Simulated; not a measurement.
Crystal: SiO2 (Cristobalite).

```xyz
12
Lattice="4.9820 0.0000 0.0000 0.0000 4.9820 0.0000 0.0000 0.0000 6.9630" Properties=species:S:1:pos:R:3 pbc="T T T"
Si    3.9805    1.0015    5.2222
Si    3.4925    3.4925    3.4815
Si    1.0015    3.9805    1.7408
Si    1.4895    1.4895    0.0000
O     0.5155    1.1951    5.7227
O     1.2959    3.0065    0.5004
O     4.4665    3.7869    2.2412
O     3.6861    1.9755    3.9819
O     3.0065    1.2959    6.4626
O     3.7869    4.4665    4.7218
O     1.9755    3.6861    2.9811
O     1.1951    0.5155    1.2403
```

Base run:

```yaml
Program: an electronic-structure code
Functional: PBE
Potentials_or_basis: PseudoDojo standard (PBE files)
Cutoff: 1143 eV
Density_cutoff: 4572 eV
k_mesh: 6 × 6 × 4
Occupations: fermi-dirac, width 0.05 eV
Spin: no spin polarisation
```

Its results: band gap on the k mesh 5.80 eV, direct; pressure 5.8 GPa; largest force 0.370 eV/Å.

Question: The run is repeated on the same cell with these changes: potentials or basis from PseudoDojo standard (PBE files) to built-in PAW; cutoff from 1143 eV to 420 eV (not typed: the program's choice for these potentials); k mesh from 6 × 6 × 4 to 2 × 2 × 2. What comes out?

Answer: Band gap on the k mesh 5.76 eV, direct; pressure 6.3 GPa; largest force 0.425 eV/Å.

Caveats: some runs use coarse meshes; the cell was measured hot, at 340 K.

Wall-clock times with 12 atoms in the input: PBE single point, 1.1 s; PBE band structure, 1.8 min. They ran on 4 threads of Arm Neoverse V2. Launch command: `dft run input.yaml --threads 4 --pin off --max-ram 11264MiB --backend cpu --events-out ev --progress --plain --runs-dir out`. The times give a sense of scale, and aren't a controlled comparison. The hosts were shared, so the times are rough. The program was a development build.
